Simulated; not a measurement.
# EuO (Fm-3m): settings compared

Aim: see how the results for EuO move with the level of theory and the settings. Levels: r2SCAN+U, PBE. Tasks: band structure, single point, equation of state.

All numbers are computed with an electronic-structure code; they aren't measurements. Logs are shortened: lines on timing, memory, paths and dates and some standing lists are left out, and cuts for length are marked.

## Step 1: Starting point

It takes space group Fm-3m (No. 225, cubic). The conventional cell has a = 5.144 Å, b = 5.144 Å, c = 5.144 Å, α = 90.00°, β = 90.00°, γ = 90.00°. Eu (site symmetry m-3m) is surrounded by 6 O at 2.57 Å. O (site symmetry m-3m) is surrounded by 6 Eu at 2.57 Å.

## Step 2: Band structure, r2SCAN+U, collinear spin, ferromagnetic start

The input, input.yaml:

```yaml
crystal:
  lattice:
    - [0.0, 2.57195, 2.57195]
    - [2.57195, 0.0, 2.57195]
    - [2.57195, 2.57195, 0.0]
  atoms:
    - { symbol: Eu, position: [0.0, 0.0, 0.0], spin: 7.0 }
    - { symbol: O, position: [0.5, 0.5, 0.5] }
hamiltonian:
  xc: r2scan
  pseudopotentials: { kind: paw }
  hubbard: { sites: [{ species: Eu, l: f, u_eff: 7.0 }] }
magnetization:
  spin_polarized: true
kpoints:
  mp_grid: { grid: [9, 9, 9] }
  band_path:
    path:
      - [[0.0, 0.0, 0.0], [0.5, 0.0, 0.5], [0.5, 0.25, 0.75], [0.375, 0.375, 0.75], [0.0, 0.0, 0.0], [0.5, 0.5, 0.5], [0.625, 0.25, 0.625], [0.5, 0.25, 0.75], [0.5, 0.5, 0.5], [0.375, 0.375, 0.75]]
      - [[0.625, 0.25, 0.625], [0.5, 0.0, 0.5]]
    npoints: 14
scf:
  occupations: { method: fermi_dirac, width: 0.05 }
  n_extra_bands: 6
output:
  forces: true
  stress: true
  eigenvalues: true
  fatbands: true
```

Potentials or basis: built-in PAW.

The run is started by

```bash
$ dft run input.yaml --threads 2 --pin off --max-ram 5120MiB --backend cpu --events-out ev --progress --plain --runs-dir out
```

Log:

```text
Warning: the band count 18 (scf.n_extra_bands) hosts the net moment |M| = 7.0000 μB (N_el = 23) but caps the reachable moment at 2·n_bands − N_el = 13.0000 μB, below the 19 bands that the automatic rule leaves for it — a moment growing past the seed, or the majority channel's smearing tail, pins there with fewer empty majority states than that count leaves; raise or omit scf.n_extra_bands unless the cap is intended
Warning: RAYON_NUM_THREADS=2 ignored (pool sized by the plan → 2); use --threads N
Eu: projections on atomic orbitals take those of the free atom [Kr 4d10] 4f7 5s2 5p6 5d0 6s2, of charge +0.00 (hamiltonian.pseudopotentials.projection_atoms); the dataset's partial waves leave at most 1.0e-3 of an orbital's norm unspanned inside its sphere
O: projections on atomic orbitals take those of the free atom [He] 2s2 2p4, of charge +0.00 (hamiltonian.pseudopotentials.projection_atoms); the dataset's partial waves leave at most 1.9e-8 of an orbital's norm unspanned inside its sphere
scf.n_extra_bands = 6 over 12 filled bands (N_el = 23.0): the run solves 18 bands
Engine: dft, x86_64-unknown-linux-gnu
Pseudopotentials: kind: paw
Pseudopotential: Eu, paw, valence charge 17, recommended cutoff 500 eV (meta_gga), Eu.paw
Pseudopotential: O, paw, valence charge 6, recommended cutoff 500 eV (meta_gga), O.paw
Functional definition: r2SCAN
  parameter k0 = 0.174
  parameter k1 = 0.065
  parameter a1 = 4.9479
  exchange = r2scan_x(k0 = k0, k1 = k1, a1 = a1)
  correlation = r2scan_c
Crystal: 2 atoms, lattice volume = 34.027 Å³
Basis set: ecut = 500 eV, 869 PW (Γ), exchange–correlation on 108×108×108 points (64 copies of the dense FFT grid, shifted against one another)
Bands: 18, of which v1, the nominal top of the filled ones, is band 12 counted from 1 (11 counted from 0)
Symmetry: 48 space group operations
Space group: Fm-3m (ITA 225), of the structure as read, at distance tolerance 3.2e-5 Å
Magnetic group: BNS 225.116 (UNI 1618), of the structure as read, at distance tolerance 3.2e-5 Å
k-points: 35 of 729
Non-local potential: Eu, projectors of the file, l = 0: 3, l = 1: 2, l = 2: 2, l = 3: 3
Non-local potential: O, projectors of the file, l = 0: 2, l = 1: 2, l = 2: 1
PAW form: soft (Blöchl's): semilocal exchange-correlation on the pseudo side does not see the compensation charge
PAW frozen core: Eu, regenerated for the run's functional (the file was generated under x = pbe(κ = 0.804, μ = 0.2195149727645171), c = pbe(β = 0.06672455060314922))
PAW frozen core: O, regenerated for the run's functional (the file was generated under x = pbe(κ = 0.804, μ = 0.2195149727645171), c = pbe(β = 0.06672455060314922))
PAW one-centre angular grid: Eu, 2702 points (default); XC on 160 Gauss nodes
PAW one-centre angular grid: O, 302 points (default); XC on 160 Gauss nodes
Initial density: superposition of atomic densities (chi_scale 0.1, normalization cell)
Starting moments: Σ|m| = 7 μB on 1 of 2 sites
Initial wavefunctions: pseudopotential atomic-orbital guess
Functional: x = r2scan, c = r2scan; τ floored in thin density (d = 2e-4 eV/Å³)
SCF iter   1: F=—  HF=-9348.684747 eV  |F-HF|=—  |Δ(HF+E_count)|=         —  Δρ=3.48e-1 (↑3.48e-1 ↓2.77e-1)  dr2=7.01e0  dr2_τ=4.25e-1  dr2_m=2.94e1  M=7.000 μB ∫|m|=7.238 μB  β_m=1.00  ethr=3.10e-3  ⟨swp⟩=5.6  Hψ=5161  notcnv=0
preconditioner: auto → none  [insulator: Δε(μ)=2.042 eV  Ē_g=16.026 eV  σ=0.050 eV  W_gap=1.00  n_scr=14 (ndim 8)  ℏωp=29.2 eV  f_vac=0.000  D(μ)=0.00/eV (n_scr^D=0)  ε∞_Penn≈4.3]
SCF iter   2: F=—  HF=-9339.843010 eV  |F-HF|=—  |Δ(HF+E_count)|=    8.84e0  Δρ=6.05e-2 (↑6.05e-2 ↓3.37e-2)  dr2=4.85e-1  dr2_τ=1.02e-1  dr2_m=5.60e-1  M=7.000 μB ∫|m|=7.264 μB  β_m=1.00  ethr=3.10e-3  ⟨swp⟩=3.3  Hψ=3681  notcnv=0  defer=83  κ⁻¹=1.0e0(r=1)
SCF iter   3: F=—  HF=-9343.081519 eV  |F-HF|=—  |Δ(HF+E_count)|=    3.24e0  Δρ=2.10e-2 (↑2.10e-2 ↓1.18e-2)  dr2=1.73e-1  dr2_τ=2.99e-3  dr2_m=2.32e-2  M=7.000 μB ∫|m|=7.253 μB  β_m=1.00  ethr=2.11e-3  ⟨swp⟩=4.0  Hψ=3341  notcnv=0  defer=85  κ⁻¹=1.4e-2(r=2)
[... 2 lines left out ...]
spin-set hold released at iteration 4 (site moments contracting): the magnetisation degrees of freedom join the quasi-Newton model from the next iteration; the mixer history was flushed
[... 7 lines left out ...]
SCF iter  12: F=—  HF=-9351.843808 eV  |F-HF|=—  |Δ(HF+E_count)|=   8.15e-7  Δρ=1.95e-5 (↑1.95e-5 ↓1.44e-5)  dr2=8.06e-8  dr2_τ=6.80e-9  dr2_m=4.36e-9  M=7.000 μB ∫|m|=7.219 μB  β_m=1.20  ethr=4.35e-10  ⟨swp⟩=9.3  Hψ=7385  notcnv=0  κ⁻¹=1.3e-6(r=8)
SCF iter  13: F=—  HF=-9351.843807 eV  |F-HF|=—  |Δ(HF+E_count)|=   9.43e-7  Δρ=4.87e-6 (↑3.38e-6 ↓4.87e-6)  dr2=9.87e-9  dr2_τ=9.95e-10  dr2_m=5.93e-10  M=7.000 μB ∫|m|=7.218 μB  β_m=1.20  ethr=3.50e-10  ⟨swp⟩=5.6  Hψ=5713  notcnv=0  κ⁻¹=6.6e-7(r=8)
SCF iter  14: F=-9351.843807 eV  HF=-9351.843807 eV  |F-HF|=2.66e-9  |Δ(HF+E_count)|=   6.02e-8  Δρ=1.50e-6 (↑1.50e-6 ↓5.76e-7)  dr2=1.68e-9  dr2_τ=2.59e-11  dr2_m=8.98e-11  M=7.000 μB ∫|m|=7.218 μB  ethr=4.29e-11  ⟨swp⟩=4.5  Hψ=4507  notcnv=0
SCF 1 converged in 14 iterations: F = -9351.843807 eV  dr2 = 1.68e-9
this state was not tested for a lower state beside it, because the mixer in use, unlike msr1, does not test its closes by its own steps (another_mixer; see scf.mixing.algorithm and scf.lower_state_search)
NSCF: frozen V_eff on 142 k-points
SCF converged after 14 iterations
Magnetization: 7.0000 μB (15.0000 up, 8.0000 down)
Absolute magnetization: 7.2184 μB (∫|ρ↑−ρ↓|, with the PAW one-centre terms)
Spin contamination: 0.0167 ħ² per cell (⟨S²⟩ above its minimum at these occupations)
Per-site moments (μB) at R_I (Å): [(6.806169591296555, 1.0609293750000002), (-0.09451002321914564, 1.0609293750000002)]
Free energy (F): -9351.843807 eV
Harris-Foulkes:  -9351.843807 eV  (|F-HF|=2.66e-9)
Internal energy: -9351.843807 eV  (E = F + TS)
E sigma→0 (E₀):  -9351.843807 eV
Entropy (-TS):   -0.000000 eV (-0.000 meV/atom)
Fermi energy:    12.673998 eV
--- Per-component energies (eV) ---
  E_band       = 37.965237
  E_kinetic    = 527.919886
  E_local      = -1971.457502  (includes V_loc(G=0)·N_el)
  E_nonlocal   = 527.736624
  E_hartree    = 776.935536
  E_xc         = -245.131913
  E_vxc        = -332.353170  (∫ρ·V_xc dr)
  E_hubbard    = 0.183128  (on-site DFT+U / exact-exchange correction)
  E_vhub       = -24.076303  (the Hubbard potential's part of the band-sum identity)
  E_paw        = -6571.484502  (= ΣΔE_a)
  E_vpaw       = -263.682341  (= ΣTr[D̂ρ^β])
  E_aug_tail   = 0.001052  (compensation charges beyond the density's cutoff)
  E_vtau       = 20.004023  (kinetic-family band-sum trace: ∫τ·v_τ [+ j·A + Jᵃ·Aᵃ] dr)
  E_ewald      = -2396.794917
  E_core_change = 0.248803  (= ΣΔE_core)
  E_smearing   = -0.000000  (= −TS)
  E_closure    = -0.000000  (closes the sum)
  Σ components = -9351.843807   (vs F -9351.843807, Δ=0.00e0)
--- Forces (eV/Å), atoms counted from 1 ---
  atom   1  Eu    -0.00000000     0.00000000     0.00000000
  atom   2  O      0.00000000    -0.00000000    -0.00000000
  max |Σ_I F_I| component: 3.77e-29 eV/Å
--- Stress (GPa, compression-positive) ---
        0.378069       0.000000       0.000000
       -0.000000       0.378069      -0.000000
       -0.000000      -0.000000       0.378069
  P = ⅓ Tr σ = 0.3781 GPa (3.781 kbar)
--- Band table (eV; the first three rows and the last of 70) ---
  k-point 0 ↑: bands = ["-28.3147", "-6.2286", "-6.2286", "-6.2286", "-5.8379", "9.3152", "9.3152", "9.3152", "10.7651", "11.2074", "11.2074", "11.2074", "12.1537", "12.1537", "12.1537", "14.2579", "16.0715", "16.0715"]
  k-point 1 ↑: bands = ["-28.3036", "-6.7787", "-6.2384", "-6.2384", "-5.3208", "9.1052", "9.2772", "9.2772", "10.7871", "11.1700", "11.1700", "11.2085", "11.9143", "11.9826", "11.9826", "14.8811", "16.0734", "16.3524"]
  k-point 2 ↑: bands = ["-28.2755", "-7.4217", "-6.2632", "-6.2632", "-4.7637", "8.6344", "9.1725", "9.1725", "10.8421", "11.0858", "11.0858", "11.2112", "11.5470", "11.6308", "11.6308", "16.1443", "16.3117", "17.0990"]
  k-point 34 ↓: bands = ["-24.4459", "-6.5049", "-4.2739", "-4.2382", "-3.1687", "8.9843", "9.8226", "9.9411", "16.3962", "17.5167", "20.0646", "22.4216", "22.9601", "23.6301", "24.1722", "24.1858", "24.4667", "24.5363"]
Occupation matrices written to <dir>
```

Wall time 4.6 s (2 threads of AMD EPYC 9B45 (Zen 5), shared host); peak memory 0.55 GiB.

What came out:

```yaml
Free_energy: -9351.8438 eV
Pressure: 0.4 GPa
Band_gap_on_the_k_mesh: 1.05 eV, indirect (least direct gap 1.32 eV)
Band_gap_along_the_path: 0.97 eV, indirect (least direct gap 1.24 eV)
Net_moment: 7.00 μB per cell
Absolute_moment: 7.22 μB per cell
Site_moments: Eu +6.81; O -0.09 μB
```

Levels at the corners of the path, in eV from the valence-band top:
Spin up:
| point | band 11 | band 12 | band 13 | band 14 | band 15 | band 16 | band 17 | band 18 |
| --- | --- | --- | --- | --- | --- | --- | --- | --- |
| Γ | -0.95 | -0.95 | 0.00 | 0.00 | 0.00 | 2.10 | 3.92 | 3.92 |
| X | -1.07 | -1.07 | -0.99 | -0.27 | -0.27 | 0.97 | 5.79 | 8.11 |
| W | -1.00 | -1.00 | -0.99 | -0.97 | -0.80 | 4.11 | 4.11 | 6.60 |
| K | -1.06 | -1.04 | -0.98 | -0.95 | -0.67 | 2.78 | 6.12 | 6.78 |
| Γ | -0.95 | -0.95 | 0.00 | 0.00 | 0.00 | 2.10 | 3.92 | 3.92 |
| L | -1.22 | -0.98 | -0.98 | -0.94 | -0.94 | 4.58 | 6.69 | 6.69 |
| U | -1.06 | -1.04 | -0.98 | -0.95 | -0.67 | 2.78 | 6.12 | 6.78 |
| W | -1.00 | -1.00 | -0.99 | -0.97 | -0.80 | 4.11 | 4.11 | 6.60 |
| L | -1.22 | -0.98 | -0.98 | -0.94 | -0.94 | 4.58 | 6.69 | 6.69 |
| K | -1.06 | -1.04 | -0.98 | -0.95 | -0.67 | 2.78 | 6.12 | 6.78 |
| U | -1.06 | -1.04 | -0.98 | -0.95 | -0.67 | 2.78 | 6.12 | 6.78 |
| X | -1.07 | -1.07 | -0.99 | -0.27 | -0.27 | 0.97 | 5.79 | 8.11 |
Spin down:
```tsv
point	band 6	band 7	band 8	band 9	band 10	band 11
Γ	-2.07	-2.07	-2.07	2.99	5.02	5.02
X	-2.10	-2.01	-2.01	1.82	6.90	9.55
W	-3.17	-2.21	-2.21	4.73	4.73	7.85
K	-2.86	-2.56	-2.20	3.41	6.83	7.98
Γ	-2.07	-2.07	-2.07	2.99	5.02	5.02
L	-4.09	-3.23	-3.23	5.21	7.85	7.94
U	-2.86	-2.56	-2.20	3.41	6.83	7.98
W	-3.17	-2.21	-2.21	4.73	4.73	7.85
L	-4.09	-3.23	-3.23	5.21	7.85	7.94
K	-2.86	-2.56	-2.20	3.41	6.83	7.98
U	-2.86	-2.56	-2.20	3.41	6.83	7.98
X	-2.10	-2.01	-2.01	1.82	6.90	9.55
```

Eigenvalues of the final occupation matrices:
```
  site  spin  trace                         eigenvalues
site 1     1   6.97  0.99 0.99 0.99 0.99 1.00 1.00 1.00
site 1     2   0.02  0.00 0.00 0.00 0.00 0.00 0.00 0.00
```

Caveat: the magnetic or orbital state may not be the lowest; the k mesh misses the band edges, so the gap on the mesh is wider than the one along the path; spin-orbit coupling is left out, which moves the levels of the heavy elements; a cell with one magnetic atom can't hold antiferromagnetic order, which such compounds often take; the PAW data sets come from PBE, with cores solved anew for the run's functional, which leaves a small shift of forces and pressure. The state reached can hang on the start; a lower one may exist.

(Part 1 of 2 ends here.)
